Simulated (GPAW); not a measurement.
Crystal: GaP.

```
CELL_PARAMETERS angstrom
3.84172 0.00000 0.00000
-1.92086 3.32703 0.00000
0.00000 0.00000 6.33293
ATOMIC_POSITIONS crystal
Ga 0.33333 0.66667 0.00005
Ga 0.66667 0.33333 0.50005
P 0.33333 0.66667 0.37395
P 0.66667 0.33333 0.87395
```

Measurements of this composition are mostly on another form, of space group No. 216.

Base run:

- Program: GPAW 26.7.0
- Functional: PBE
- Potentials or basis: PAW data sets generated in the run's folder for this functional
- Cutoff: 600 eV
- Basis: pw
- k mesh: 6 × 6 × 3
- Occupations: fermi-dirac, width 0.05 eV
- Spin: no spin polarisation

Its results: band gap on the k mesh 1.41 eV, direct; pressure 4.6 GPa; largest force 0.015 eV/Å.

Task: The run is repeated on the same cell with these changes: potentials or basis from PAW data sets generated in the run's folder for this functional to JTH PAW 2.0, PBE; band points from 80 to 100; valence electrons from 16 to 36. What comes out?

Result: Band gap on the k mesh 1.37 eV, direct; pressure 2.4 GPa; largest force 0.006 eV/Å.

Caveats: the program truncates these outside data sets (some runs).

Cost: of two timed runs behind this (PBE band structure; inputs of 4 atoms), the shorter took 55 s of wall time and the longer 1.9 min, on one thread of Intel Xeon Platinum 8488C (Sapphire Rapids). The hosts were shared with other jobs.
